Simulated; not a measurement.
The system is SiO2.

```
Si O
1.0
     8.27706    0.00000    0.00000
     0.00000    4.40434    2.48102
     0.00000   -4.40434    2.48102
Si O
4 8
Direct
  0.06267 0.65976 0.33133
  0.56267 0.33133 0.65976
  0.43733 0.65976 0.33133
  0.93733 0.33133 0.65976
  0.95668 0.96807 0.53467
  0.50000 0.39658 0.39658
  0.04332 0.53467 0.96807
  0.75000 0.42639 0.73877
  0.45668 0.53467 0.96807
  0.25000 0.73877 0.42639
  0.54332 0.96807 0.53467
  0.00000 0.39658 0.39658
```

The cell comes from a database or a generator and needn't be the stable form of this composition.

Base run:

* Program: an electronic-structure code
* Functional: PBEsol
* Potentials or basis: built-in PAW
* Cutoff: 420 eV
* Density cutoff: 1680 eV
* k mesh: 4 × 6 × 6
* Occupations: fermi-dirac, width 0.05 eV
* Spin: no spin polarisation

Its results: band gap on the k mesh 5.78 eV, direct; pressure 2.2 GPa; largest force 0.147 eV/Å.

Task: The run is repeated on the same cell with these changes: functional from PBEsol to LDA. What comes out?

Result: Band gap on the k mesh 5.58 eV, direct; pressure -1.5 GPa; largest force 0.104 eV/Å.

LDA binds more tightly than PBEsol, so the same cell stands under less pressure.

Caveats: the PAW data sets come from PBE, with cores solved anew for the run's functional, which leaves a small shift of forces and pressure.

Not every run made on this cell is shown here.

Wall times with 12 atoms in the input: LDA band structure, 64 s; PBEsol band structure, 69 s. They ran on 4 threads of Arm Neoverse V1. Launch command: `dft run input.yaml --threads 4 --pin off --max-ram 11264MiB --backend cpu --events-out ev --progress --plain --runs-dir out`. This isn't a like-for-like benchmark. The hosts were shared, and the program was a development build.
